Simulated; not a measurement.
# Quadrupolar parameters in SrY₂S₄

The cell is a computed structure from the Materials Project (it need not be an observed phase), atoms as given.

```xyz
14
Lattice="-4.2740 4.2740 4.2631 4.2740 -4.2740 4.2631 4.2740 4.2740 -4.2631" Properties=species:S:1:pos:R:3 pbc="T T T"
Sr    4.2740    0.0000    2.1315
Sr    0.0000    0.0000    4.2631
Y     1.0274    2.1370    1.0658
Y    -2.1370    3.2467    3.1973
Y    -1.0274    6.4110    1.0658
Y     2.1370    5.3014    3.1973
S     0.6201    1.4833    6.9535
S     1.4833    4.8942    0.5589
S     2.7907    4.8942   -2.6904
S     3.6539    2.7907    2.6904
S     2.7907   -0.6201    4.8220
S     3.6539    1.4833   -0.5589
S     0.6201    2.7907    3.7041
S     1.4833   -0.6201    1.5726
```

Atoms are numbered from 1 in the order listed; like atoms form one site, named after its first atom.

Method: Kohn–Sham DFT, r2SCAN, plane waves and PAW, scalar-relativistic, 500 eV cutoff, Γ-centred 5×5×5 k-points, Fermi–Dirac smearing 0.02 eV.

C_Q = eQV_zz/h, which is 24.18 MHz for Q = 1 b and V_zz = 10²¹ V/m²; η = (V_xx − V_yy)/V_zz. Directions are in the Cartesian axes of the cell vectors above, for the atom listed; none is given where the gradient is under 0.02 or η is above 0.95.

```json
{"site": "Sr", "first atom": "1", "first shell": "8 S at 2.91–3.13 Å", "V_zz (10²¹ V/m²)": "3.49", "η": "0.00", "direction of V_zz (x, y, z)": "0.00 0.00 1.00"}
{"site": "Y", "first atom": "3", "first shell": "8 S at 2.75–3.16 Å", "V_zz (10²¹ V/m²)": "7.06", "η": "0.49", "direction of V_zz (x, y, z)": "1.00 0.00 0.00"}
{"site": "S", "first atom": "7", "first shell": "4 Y at 2.75–3.16 Å, 2 Sr at 2.91–3.13 Å", "V_zz (10²¹ V/m²)": "2.40", "η": "0.65", "direction of V_zz (x, y, z)": "0.83 -0.19 -0.53"}
```

An axis of threefold or higher order runs through Sr, so V_zz lies along it and η is zero.

Without spin–orbit coupling (the program notes it for Sr and Y) the gradients can shift by some per cent, and by up to a factor of two, as the program warns.

The run behind this (14 atoms in its input) took 99 s of wall time on one thread of Intel Xeon Platinum 8259CL (Skylake/Cascade Lake). Command: `dft run input.yaml --threads 1 --pin off --max-ram 2560MiB --backend cpu --events-out ev --progress --plain --runs-dir out`. The host was shared, so the time is rough. The program was a development build.
